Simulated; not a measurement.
**ZnSnN₂, one structure, two calculations**

Cell: a Materials Project structure (computed, not necessarily an observed phase), taken as it stands.

Space group Pna2_1 (No. 33); a = 5.8543, b = 6.7375, c = 5.4806 Å.

```csv
site,Wyckoff,site symmetry,x,y,z
Zn,4a,1,0.5831,0.8749,0.9988
Sn,4a,1,0.5884,0.3751,0.9993
N9,4a,1,0.5824,0.3744,0.3784
N13,4a,1,0.5797,0.8758,0.3736
```

One atom of each set is listed.

First run. Method: Kohn–Sham DFT, PBE, plane waves and PAW, scalar-relativistic, 420 eV cutoff, Γ-centred 5×4×5 k-points, Fermi–Dirac smearing 0.02 eV.

| site | V_zz (10²¹ V/m²) | η |
| --- | --- | --- |
| Zn | -0.68 | 0.67 |
| Sn | -2.45 | 0.09 |
| N9 | -2.85 | 0.82 |
| N13 | -2.90 | 0.76 |

Second run. The same atoms and settings, except that the cutoff is 300 eV.

Problem. What does the second run give?

Solution. 

| site | V_zz | η | change of V_zz |
| --- | --- | --- | --- |
| Zn | -0.70 | 0.67 | -0.02 |
| Sn | -2.45 | 0.09 | 0.00 |
| N9 | -2.74 | 0.83 | +0.11 |
| N13 | -2.79 | 0.76 | +0.11 |

The largest change of V_zz is on N13, from -2.90 to -2.79. In per cent, |V_zz| changes by +3 on Zn, 0 on Sn, -4 on N (all sites that start above 0.5). Isomer shifts (Sn against SnO₂, from the density at the nucleus and a line fitted to measured compounds for each functional; the lines scatter by about 0.1 mm/s, so smaller changes between functionals mean little): Sn 0.92 → 0.93 mm/s.

Without spin–orbit coupling (the program notes it for Sn) the gradients can shift by some per cent, and by up to a factor of two, as the program warns. With a gap of 0.2 eV on this mesh, small gradients can still move by 0.1 × 10²¹ V/m² or more as the k-mesh gets denser.

Time and hardware: of two timed runs behind this (inputs of 16 atoms), the shorter took 86 s of wall time and the longer 2.3 min, on one thread of Intel Xeon at 2.5 GHz (Skylake/Cascade Lake). Launch command: `dft run input.yaml --threads 1 --pin off --max-ram 3072MiB --backend cpu --events-out ev --progress --plain --runs-dir out`. The hosts were shared, so the times are rough. The program was a development build.
